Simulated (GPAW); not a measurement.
# NaCl (Fm-3m) in GPAW: notebook

Aim: see how the results for NaCl move with the level of theory and the settings. Levels: r2SCAN+D4, LDA, PBE+D3(BJ). Tasks: equation of state, band structure.

All numbers are computed with GPAW 26.7.0; they aren't measurements. Logs are shortened: lines on timing, memory, paths and dates and some standing lists are left out, and cuts for length are marked. The log counts tension as positive stress, the text compression.

## Step 1: The crystal as given

It takes space group Fm-3m (No. 225, cubic). Conventional cell: a = 5.588 Å, b = 5.588 Å, c = 5.588 Å, α = 90.00°, β = 90.00°, γ = 90.00°. Around Cl (site symmetry m-3m) lie 6 Na at 2.79 Å. Na (site symmetry m-3m) is surrounded by 6 Cl at 2.79 Å.

The cell is a database's computed one.

## Step 2: Equation of state, r2SCAN+D4

run.py

```python
from ase.calculators.mixing import SumCalculator
from ase.eos import EquationOfState
from ase.io import Trajectory, read
from ase.units import GPa
from dftd4.ase import DFTD4
from gpaw import GPAW, PW

atoms = read('NaCl.cif')

traj = Trajectory('eos.traj', 'w')
volumes, energies = [], []
for x in [0.94, 0.96, 0.98, 1.0, 1.02, 1.04, 1.06]:
    a = atoms.copy()
    a.set_cell(atoms.cell * x**(1 / 3), scale_atoms=True)
    calc = GPAW(mode=PW(800),
                xc='MGGA_X_R2SCAN+MGGA_C_R2SCAN',
                kpts={'size': (7, 7, 7), 'gamma': True},
                occupations={'name': 'fermi-dirac', 'width': 0.05},
                nbands=15,
                convergence={'density': 1e-05, 'energy': 1e-05},
                maxiter=150,
                txt=f'eos-{x:.2f}.txt')
    a.calc = SumCalculator([calc, DFTD4(method='r2scan')])
    energies.append(a.get_potential_energy())
    volumes.append(a.get_volume())
    p = -a.get_stress()[:3].mean() / GPa
    calc.write(f'eos-{x:.2f}.gpw')
    traj.write(a)
    print(f'{x:.2f} {volumes[-1]:10.4f} A^3 {energies[-1]:14.6f} eV {p:9.3f} GPa', flush=True)

v0, e0, B = EquationOfState(volumes, energies, eos='birchmurnaghan').fit()
print(f'V0 = {v0:.4f} A^3, E0 = {e0:.6f} eV, B0 = {B / GPa:.2f} GPa')
```

NaCl.cif

```cif
data_NaCl
_cell_length_a 3.95140210
_cell_length_b 3.95140210
_cell_length_c 3.95140210
_cell_angle_alpha 60.00000000
_cell_angle_beta 60.00000000
_cell_angle_gamma 60.00000000
_space_group_name_H-M_alt 'P1'
_space_group_name_Hall 'P 1'
_space_group_IT_number 1
loop_
_space_group_symop_operation_xyz
'x,y,z'
loop_
_atom_site_label
_atom_site_type_symbol
_atom_site_symmetry_multiplicity
_atom_site_Wyckoff_symbol
_atom_site_fract_x
_atom_site_fract_y
_atom_site_fract_z
_atom_site_occupancy
Cl1 Cl 1 a 0.5000000000 0.5000000000 0.5000000000 1
Na1 Na 1 a 0.0000000000 0.0000000000 0.0000000000 1
```

Potentials or basis: GPAW PAW data sets (gpaw-data 1.2.1), pw.

The run is started by

```bash
$ OMP_NUM_THREADS=1 python run.py
```

Standard output:

```text
__  _  _
 | _ |_)|_||  |
 |__||  | ||/\| - 26.7.0

Input parameters:
  mode=PW(ecut=800.0),
  convergence={'density': 1e-05, 'energy': 1e-05},
  kpts=MonkhorstPack(size=(7, 7, 7), gamma=True),
  maxiter=150,
  nbands=15,
  occupations=Occupations(name='fermi-dirac', width=0.05),
  xc=XC(name='MGGA_X_R2SCAN+MGGA_C_R2SCAN')

Diagonalizing LCAO Hamiltonian
Converting LCAO to pw mode

                  Cl

       Na

Atoms  # Å, Bohr magnetons
|   | symbol |        x |        y |        z |    initial magnetic moments |
|---|--------|----------|----------|----------|-----------------------------|
| 0 |     Cl | 3.870739 | 2.234772 | 1.580222 | ( 0.0000,  0.0000,  0.0000) |
| 1 |     Na | 0.000000 | 0.000000 | 0.000000 | ( 0.0000,  0.0000,  0.0000) |

Unit cell  # Å
| periodic |        x |        y |        z |  lengths |    angles |
|----------|----------|----------|----------|----------|-----------|
|      yes | 3.870739 | 0.000000 | 0.000000 | 3.870739 | 60.000000 |
|      yes | 1.935369 | 3.352158 | 0.000000 | 3.870739 | 60.000000 |
|      yes | 1.935369 | 1.117386 | 3.160445 | 3.870739 | 60.000000 |

Number of symmetries: 48
[... 51 lines left out ...]

BZ-sampling:
  Number of BZ points: 343
  Number of IBZ points: 20

  Monkhorst-Pack size: [7, 7, 7]
  Monkhorst-Pack shift: [0, 0, 0]

K-points  # in reciprocal-cell coordinates
|     |                                coordinates |     weight |
|-----|--------------------------------------------|------------|
|   0 | (  0.00000000,   0.00000000,   0.00000000) | 0.00291545 |
|   1 | (  0.14285714,   0.14285714,   0.00000000) | 0.01749271 |
|   2 | (  0.14285714,   0.14285714,   0.14285714) | 0.02332362 |
|   3 | (  0.28571429,   0.14285714,   0.14285714) | 0.03498542 |
|   4 | (  0.28571429,   0.28571429,   0.00000000) | 0.01749271 |
|   5 | (  0.28571429,   0.28571429,   0.14285714) | 0.06997085 |
|   6 | (  0.28571429,   0.28571429,   0.28571429) | 0.02332362 |
|   7 | (  0.42857143,  -0.28571429,  -0.28571429) | 0.03498542 |
|   8 | (  0.42857143,   0.28571429,  -0.42857143) | 0.13994169 |
|   9 | (  0.42857143,   0.28571429,  -0.28571429) | 0.06997085 |
| ... |                                            |            |
|  19 | (  0.42857143,   0.42857143,   0.42857143) | 0.02332362 |

Plane wave coefficients: 2129
Cutoff: 800.0 eV

Spin-components: 1 (collinear spins)
Bands:           15
Projectors:      10
Spin-degeneracy: 2
Datatype:        complex128

Parallelization:
  kpt:    1
  domain: 1
  band:   1

Density:
  Valence electrons: 14.0
  Components: 1
  Grid points: [27 27 27]
  Charge: 0.0  # |e|

Potential:
  Grid points: [27 27 27]

species:
  Cl:
    name:    Chlorine
    Z:       17.0
    valence: 7
    core:    10
    charge:  0.0  # [|e|]
    compensation charges:
      type: gauss
      rc: 0.25  # [Å]
      lmax: 2
    cutoffs:
      filter: 1.40  # [Å]
      core: 1.49  # [Å]
    projectors
    | kind |    occ | energy [eV] | rcut [Å] |
    |------|--------|-------------|----------|
    |   3s |  2.000 |     -20.689 |    0.794 |
    |   3p |  5.000 |      -8.594 |    0.794 |
    |    s |        |       6.523 |    0.794 |
    |    p |        |      18.617 |    0.794 |
    |    d |        |       0.000 |    0.794 |

    Using partial waves for Cl as LCAO basis

  Na:
    name:    Sodium
    Z:       11.0
    valence: 7
    core:    4
    charge:  0.0  # [|e|]
    compensation charges:
      type: gauss
      rc: 0.37  # [Å]
      lmax: 2
    cutoffs:
      filter: 2.17  # [Å]
      core: 2.59  # [Å]
    projectors
    | kind |    occ | energy [eV] | rcut [Å] |
    |------|--------|-------------|----------|
    |   3s |  1.000 |      -2.744 |    1.201 |
    |   2p |  6.000 |     -28.672 |    1.217 |
    |   3p |  0.000 |      -0.743 |    1.217 |
    |    s |        |      24.468 |    1.201 |
    |    d |        |       0.000 |    1.238 |

    Using partial waves for Na as LCAO basis

Reference energy: -16973.559893  # eV

eigensolver:
  PPCG
  Converge bands: occupied
  niter=2

density mixing:
  MSR1-Mixer
  Pratt-step length: 0.05
  Maximum mixing coefficient: 0.75
  Old densities: 10
  SVD Regularization: 0.005
  Good broyden scale: 1.0
  Trust region scale: 1.0
  Backstep threshold: 4.0
  History deletion threshold: 6.0
  Fourier metric: weight=20.0, sigma=0.015

occupation numbers:
  Fermi-Dirac:
    width: 0.0500  # eV

poisson solver:
  ecut: 6400.0  # eV

xc functional:
  name: MGGA_X_R2SCAN+MGGA_C_R2SCAN with 2 nearest neighbor stencil

convergence criteria:
- Maximum integral of absolute [dens]ity change: 1e-05 electrons / valence electron
- Maximum [total energy] change in last 3 cyles: 1e-05 eV / valence electron
- Maximum integral of absolute [eigenst]ate change: 4e-08 eV^2 / valence electron
maximum number of iterations: 150

SCF iterations
|iter     | |      energy | eigst |  dens |
|---------|-|-------------|-------|-------|
|iter:   1| |  -14.968295 | -0.67 |       |
|iter:   2| |  -13.550799 | -1.42 | -1.36 |
|iter:   3| |-12399.383599 | +2.94 | -1.32 |
|iter:   4| |    2.408188 | +1.70 | +0.98 |
|iter:   5| |  -13.749986 | +0.95 | -0.59 |
|iter:   6| |  -13.534488 | -1.18 | -1.38 |
|iter:   7| |  -13.530847 | -3.03 | -1.84 |
|iter:   8| |  -13.527391 | -4.05 | -2.06 |
|iter:   9| |  -13.526276 | -4.92 | -2.28 |
|iter:  10| |  -13.525546 | -5.11 | -2.40 |
|iter:  11| |  -13.525189 | -5.39 | -2.54 |
|iter:  12| |  -13.524873 | -5.10 | -2.66 |
|iter:  13| |  -13.524707 | -4.92 | -2.89 |
|iter:  14| |  -13.524709 | -7.00 | -3.85 |
|iter:  15| |  -13.524709c| -7.98c| -4.67 |
|iter:  16| |  -13.524709c| -8.45c| -5.25c|

Converged in 16 steps
Energy contributions relative to reference atoms: (reference = -16973.559893)

Energy contributions:
  Kinetic:          10.027487
  Coulomb:          -8.985044
  Zero:             -0.053441
  External:          0.000000
  Xc:              -14.513711
  Entropy:          -0.000000
  Spinorbit:         0.000000
  ----------------------------
  Free energy:     -13.524709
  Extrapolated:    -13.524709

dipole moment: (-7.156199, -4.131633, -2.921506)  # |e|*Ang

Fermi level: 4.962
Eigenvalues  # (at kpt = [0.000, 0.000, 0.000])
| band index |      eig [eV] | occ [0-2] |
|------------|---------------|-----------|
|          0 |       -21.696 |     2.000 |
|          1 |       -21.696 |     2.000 |
|          2 |       -21.696 |     2.000 |
|          3 |       -13.827 |     2.000 |
|          4 |        -0.383 |     2.000 |
|          5 |        -0.383 |     2.000 |
|          6 |        -0.383 |     2.000 |
|          7 |         5.913 |     0.000 |
|          8 |        11.416 |     0.000 |
|          9 |        11.416 |     0.000 |
|         10 |        11.416 |     0.000 |
|         11 |        13.734 |     0.000 |
|         12 |        13.734 |     0.000 |
|         13 |        15.625 |     0.000 |
|         14 |        18.972 |     0.000 |

Gap: 6.296 eV
Transition (v -> c):
  (s=0, k=0, n=6, [0.00, 0.00, 0.00]) -> (s=0, k=0, n=7, [0.00, 0.00, 0.00])
No difference between direct/indirect transitions

Stress tensor  # eV/Ang^3
|         x |         y |         z |
|-----------|-----------|-----------|
| -0.015767 |  0.000000 |  0.000000 |
|  0.000000 | -0.015767 | -0.000000 |
|  0.000000 | -0.000000 | -0.015767 |

# Writing to eos-0.94.gpw (mode='')
```

Wall time 7.3 min (1 thread of Arm Neoverse V2, shared host); peak memory 0.53 GiB.

Results:

| Item | Value |
| --- | --- |
| Equilibrium volume | 21.93 Å³/atom (rough: see the caveat) |
| Bulk modulus | 28 GPa (rough) |

Energy against volume, from the lowest point:
| volume (Å³/atom) | energy (meV/atom) |
| --- | --- |
| 20.504 | 9.29 |
| 20.940 | 4.26 |
| 21.376 | 1.23 |
| 21.813 | 0.00 |
| 22.249 | 0.33 |
| 22.685 | 2.07 |
| 23.121 | 5.07 |

Caveat: the PAW data sets were made with another functional, which shifts forces and pressure a little.

## Step 3: Band structure, LDA

run.py

```python
import spglib
from ase import Atoms
from ase.dft.bandgap import bandgap
from ase.io import read, write
from ase.units import GPa
from gpaw import GPAW, PW

atoms = read('NaCl.cif')
cell, positions, numbers = spglib.find_primitive(
    (atoms.cell[:], atoms.get_scaled_positions(), atoms.numbers), symprec=1e-4)
atoms = Atoms(numbers, cell=cell, scaled_positions=positions, pbc=True)

calc = GPAW(mode=PW(800),
            xc='LDA',
            kpts={'size': (7, 7, 7), 'gamma': True},
            occupations={'name': 'fermi-dirac', 'width': 0.05},
            nbands=15,
            convergence={'density': 1e-05, 'energy': 1e-05},
            maxiter=150,
            txt='gpaw.txt')
atoms.calc = calc
energy = atoms.get_potential_energy()
forces = atoms.get_forces()
stress = atoms.get_stress()
calc.write('gs.gpw')
write('result.traj', atoms)
print(f'Energy: {energy:.6f} eV')
print('Forces (eV/A):')
print(forces.round(4))
print('Stress (GPa):', (stress / GPa).round(3))
print('Fermi level:', round(calc.get_fermi_level(), 4), 'eV')
print(f'Gap: {bandgap(calc)[0]:.4f} eV, direct: {bandgap(calc, direct=True)[0]:.4f} eV')

path = atoms.cell.bandpath('GXWKGLUWLK,UX', npoints=100, eps=1e-4)
bs_calc = calc.fixed_density(kpts=path, symmetry='off', nbands=26,
                             convergence={'bands': 'CBM+6.0', 'eigenstates': 1e-6}, txt='bands.txt')
bs = bs_calc.band_structure()
bs.write('bs.json')
print(f'Gap on the path: {bandgap(bs_calc)[0]:.4f} eV')
```

NaCl.cif

```cif
data_NaCl
_cell_length_a 5.58812644
_cell_length_b 5.58812644
_cell_length_c 5.58812644
_cell_angle_alpha 90.00000000
_cell_angle_beta 90.00000000
_cell_angle_gamma 90.00000000
_space_group_name_H-M_alt 'Fm-3m'
_space_group_name_Hall '-F 4 2 3'
_space_group_IT_number 225
loop_
_space_group_symop_operation_xyz
'x,y,z'
'-x,-y,-z'
'-y,x,z'
'y,-x,-z'
'-x,-y,z'
'x,y,-z'
'y,-x,z'
'-y,x,-z'
'x,-y,-z'
'-x,y,z'
'-y,-x,-z'
'y,x,z'
'-x,y,-z'
'x,-y,z'
'y,x,-z'
'-y,-x,z'
'z,x,y'
'-z,-x,-y'
'z,-y,x'
'-z,y,-x'
'z,-x,-y'
'-z,x,y'
'z,y,-x'
'-z,-y,x'
'-z,x,-y'
'z,-x,y'
'-z,-y,-x'
'z,y,x'
'-z,-x,y'
'z,x,-y'
'-z,y,x'
'z,-y,-x'
'y,z,x'
'-y,-z,-x'
'x,z,-y'
'-x,-z,y'
'-y,z,-x'
'y,-z,x'
'-x,z,y'
'x,-z,-y'
'-y,-z,x'
'y,z,-x'
'-x,-z,-y'
'x,z,y'
'y,-z,-x'
'-y,z,x'
'x,-z,y'
'-x,z,-y'
'x,y+1/2,z+1/2'
'-x,-y+1/2,-z+1/2'
'-y,x+1/2,z+1/2'
[... 62 lines left out ...]
'-z+1/2,-x,-y+1/2'
'z+1/2,-y,x+1/2'
'-z+1/2,y,-x+1/2'
'z+1/2,-x,-y+1/2'
'-z+1/2,x,y+1/2'
'z+1/2,y,-x+1/2'
'-z+1/2,-y,x+1/2'
'-z+1/2,x,-y+1/2'
'z+1/2,-x,y+1/2'
'-z+1/2,-y,-x+1/2'
'z+1/2,y,x+1/2'
'-z+1/2,-x,y+1/2'
'z+1/2,x,-y+1/2'
'-z+1/2,y,x+1/2'
'z+1/2,-y,-x+1/2'
'y+1/2,z,x+1/2'
'-y+1/2,-z,-x+1/2'
'x+1/2,z,-y+1/2'
'-x+1/2,-z,y+1/2'
'-y+1/2,z,-x+1/2'
'y+1/2,-z,x+1/2'
'-x+1/2,z,y+1/2'
'x+1/2,-z,-y+1/2'
'-y+1/2,-z,x+1/2'
'y+1/2,z,-x+1/2'
'-x+1/2,-z,-y+1/2'
'x+1/2,z,y+1/2'
'y+1/2,-z,-x+1/2'
'-y+1/2,z,x+1/2'
'x+1/2,-z,y+1/2'
'-x+1/2,z,-y+1/2'
'x+1/2,y+1/2,z'
'-x+1/2,-y+1/2,-z'
'-y+1/2,x+1/2,z'
'y+1/2,-x+1/2,-z'
'-x+1/2,-y+1/2,z'
'x+1/2,y+1/2,-z'
'y+1/2,-x+1/2,z'
'-y+1/2,x+1/2,-z'
'x+1/2,-y+1/2,-z'
'-x+1/2,y+1/2,z'
'-y+1/2,-x+1/2,-z'
'y+1/2,x+1/2,z'
'-x+1/2,y+1/2,-z'
'x+1/2,-y+1/2,z'
'y+1/2,x+1/2,-z'
'-y+1/2,-x+1/2,z'
'z+1/2,x+1/2,y'
'-z+1/2,-x+1/2,-y'
'z+1/2,-y+1/2,x'
'-z+1/2,y+1/2,-x'
'z+1/2,-x+1/2,-y'
'-z+1/2,x+1/2,y'
'z+1/2,y+1/2,-x'
'-z+1/2,-y+1/2,x'
'-z+1/2,x+1/2,-y'
'z+1/2,-x+1/2,y'
'-z+1/2,-y+1/2,-x'
'z+1/2,y+1/2,x'
'-z+1/2,-x+1/2,y'
'z+1/2,x+1/2,-y'
'-z+1/2,y+1/2,x'
'z+1/2,-y+1/2,-x'
'y+1/2,z+1/2,x'
'-y+1/2,-z+1/2,-x'
'x+1/2,z+1/2,-y'
'-x+1/2,-z+1/2,y'
'-y+1/2,z+1/2,-x'
'y+1/2,-z+1/2,x'
'-x+1/2,z+1/2,y'
'x+1/2,-z+1/2,-y'
'-y+1/2,-z+1/2,x'
'y+1/2,z+1/2,-x'
'-x+1/2,-z+1/2,-y'
'x+1/2,z+1/2,y'
'y+1/2,-z+1/2,-x'
'-y+1/2,z+1/2,x'
'x+1/2,-z+1/2,y'
'-x+1/2,z+1/2,-y'
loop_
_atom_site_label
_atom_site_type_symbol
_atom_site_symmetry_multiplicity
_atom_site_Wyckoff_symbol
_atom_site_fract_x
_atom_site_fract_y
_atom_site_fract_z
_atom_site_occupancy
Cl1 Cl 4 b 0.5000000000 0.0000000000 0.0000000000 1
Na1 Na 4 a 0.0000000000 0.0000000000 0.0000000000 1
```

Potentials or basis: the program's PAW data sets (release 1.2.1) made for this functional, pw.

The run is started by

```bash
$ OMP_NUM_THREADS=1 python run.py
```

It took 57 s on 1 thread of Arm Neoverse V2, shared host; peak memory 0.33 GiB.

It converged, with:

```
Free energy             : -7.3887 eV
Pressure                : -1.7 GPa
Band gap on the k mesh  : 4.80 eV, direct
Band gap along the path : 4.80 eV, direct
```

Levels at the corners of the path, in eV from the valence-band top:
```tsv
point	band 3	band 4	band 5	band 6	band 7	band 8	band 9	band 10	band 11
Γ	-20.74	-12.67	0.00	0.00	0.00	4.80	10.78	10.78	10.78
X	-20.75	-12.24	-1.81	-0.65	-0.65	7.23	7.68	11.14	14.61
W	-20.76	-12.22	-1.30	-1.30	-0.83	8.58	9.42	9.42	11.09
K	-20.75	-12.23	-1.54	-1.22	-0.54	7.91	8.76	10.33	12.52
Γ	-20.74	-12.67	0.00	0.00	0.00	4.80	10.78	10.78	10.78
L	-20.75	-12.29	-2.11	-0.29	-0.29	6.92	10.49	10.66	10.66
U	-20.75	-12.23	-1.54	-1.22	-0.54	7.91	8.76	10.33	12.52
W	-20.76	-12.22	-1.30	-1.30	-0.83	8.58	9.42	9.42	11.09
L	-20.75	-12.29	-2.11	-0.29	-0.29	6.92	10.49	10.66	10.66
K	-20.75	-12.23	-1.54	-1.22	-0.54	7.91	8.76	10.33	12.52
U	-20.75	-12.23	-1.54	-1.22	-0.54	7.91	8.76	10.33	12.52
X	-20.75	-12.24	-1.81	-0.65	-0.65	7.23	7.68	11.14	14.61
```

## Step 4: Equation of state, PBE+D3(BJ)

run.py

```python
from ase.calculators.mixing import SumCalculator
from ase.eos import EquationOfState
from ase.io import Trajectory, read
from ase.units import GPa
from dftd3.ase import DFTD3
from gpaw import GPAW, PW

atoms = read('NaCl.xyz')

traj = Trajectory('eos.traj', 'w')
volumes, energies = [], []
for x in [0.94, 0.96, 0.98, 1.0, 1.02, 1.04, 1.06]:
    a = atoms.copy()
    a.set_cell(atoms.cell * x**(1 / 3), scale_atoms=True)
    calc = GPAW(mode=PW(800),
                xc='PBE',
                kpts={'size': (7, 7, 7), 'gamma': True},
                occupations={'name': 'fermi-dirac', 'width': 0.05},
                nbands=15,
                convergence={'density': 1e-05, 'energy': 1e-05},
                maxiter=150,
                txt=f'eos-{x:.2f}.txt')
    a.calc = SumCalculator([calc, DFTD3(method='pbe', damping='d3bj')])
    energies.append(a.get_potential_energy())
    volumes.append(a.get_volume())
    p = -a.get_stress()[:3].mean() / GPa
    calc.write(f'eos-{x:.2f}.gpw')
    traj.write(a)
    print(f'{x:.2f} {volumes[-1]:10.4f} A^3 {energies[-1]:14.6f} eV {p:9.3f} GPa', flush=True)

v0, e0, B = EquationOfState(volumes, energies, eos='birchmurnaghan').fit()
print(f'V0 = {v0:.4f} A^3, E0 = {e0:.6f} eV, B0 = {B / GPa:.2f} GPa')
```

NaCl.xyz

```xyz
2
Lattice="0.0000000000 2.7940632177 2.7940632177 2.7940632177 0.0000000000 2.7940632177 2.7940632177 2.7940632177 0.0000000000" Properties=species:S:1:pos:R:3 pbc="T T T"
Cl     2.7940632177      2.7940632177      2.7940632177
Na     0.0000000000      0.0000000000      0.0000000000
```

Potentials or basis: GPAW PAW data sets (gpaw-data 1.2.1), pw.

The run is started by

```bash
$ OMP_NUM_THREADS=1 python run.py
```

Wall time 79 s (1 thread of Arm Neoverse V2, shared host); peak memory 0.28 GiB.

Results (log left out):

```yaml
Equilibrium_volume: 21.69 Å³/atom
Bulk_modulus: 28 GPa
Pressure_derivative_of_the_bulk_modulus: 4.7
```

Energy against volume, from the lowest point:
```
volume (Å³/atom)  energy (meV/atom)
          20.504               6.22
          20.940               2.36
          21.376               0.35
          21.813               0.00
          22.249               1.12
          22.685               3.55
          23.121               7.15
```
